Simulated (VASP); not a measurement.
**KNbO3: optical spectrum with LDA**

Crystal: KNbO3.

```xyz
5
Lattice="4.0292 0.0000 0.0000 0.0000 4.0292 0.0000 0.0000 0.0000 4.0292" Properties=species:S:1:pos:R:3 pbc="T T T"
Nb    2.0146    2.0146    2.0146
K     0.0000    0.0000    0.0000
O     2.0146    2.0146    0.0000
O     2.0146    0.0000    2.0146
O     0.0000    2.0146    2.0146
```

Measurements of this composition are mostly on another form, of space group No. 38.

| Quantity | Value |
| --- | --- |
| Program | VASP 6.6.1 |
| Task | optical spectrum |
| Functional | LDA |
| Potentials or basis | VASP PAW LDA potentials, release 64 (Nb_sv, K_sv, O) |
| Cutoff | 520 eV |
| k mesh | 7 × 7 × 7 |
| Occupations | gaussian, width 0.02 eV |
| Spin | no spin polarisation |
| Further INCAR settings | ALGO = Fast; EDIFF = 1e-06; NBANDS = 68 |

- Pressure: -10.0 GPa
- Band gap on the k mesh: 1.48 eV, indirect (least direct gap 2.09 eV)

Levels at points of the mesh, in eV from the valence-band top:
```csv
k point,band 16,band 17,band 18,band 19,band 20,band 21,band 22,band 23,band 24,band 25
"(0.00, 0.00, 0.00)",-0.99,-0.99,-0.61,-0.61,-0.61,1.48,1.48,1.48,5.28,5.28
```

Dielectric function (mean over the directions given):
```csv
energy (eV),real part,imaginary part
0.29,6.89,0.02
0.75,7.08,0.06
1.28,7.59,0.14
1.80,8.90,0.48
2.26,9.45,4.70
2.79,9.08,2.23
3.31,6.44,13.11
3.77,2.42,3.22
4.30,7.87,8.77
4.82,1.69,5.71
5.28,-1.25,3.40
5.80,1.73,1.48
6.33,2.36,1.23
6.79,3.77,4.09
7.31,3.81,1.94
7.84,1.93,3.65
8.36,0.94,3.25
8.82,2.82,2.27
9.34,0.92,5.72
9.87,0.22,3.62
10.33,-0.29,2.16
10.85,0.55,1.78
11.38,0.70,1.63
11.84,1.11,1.58
12.36,1.05,1.68
12.89,0.71,2.28
13.35,0.46,1.70
13.87,0.19,1.26
14.39,0.48,0.99
14.92,0.69,1.20
15.38,1.26,0.86
15.90,1.09,1.34
16.43,1.26,0.88
16.89,1.41,1.24
17.41,1.68,1.15
17.94,1.36,1.32
18.40,1.70,1.18
18.92,1.91,1.90
19.44,2.18,2.26
19.97,1.43,2.77
```

It took 41 s on 1 thread of Intel(R) Xeon(R) 6975P-C (Granite Rapids) (shared host), peak memory 0.24 GiB.

Caveat: spectra need much finer meshes, so this one isn't converged; independent-particle spectra lack excitons; an odd mesh through Γ misses points on the zone boundary, where band edges often lie.
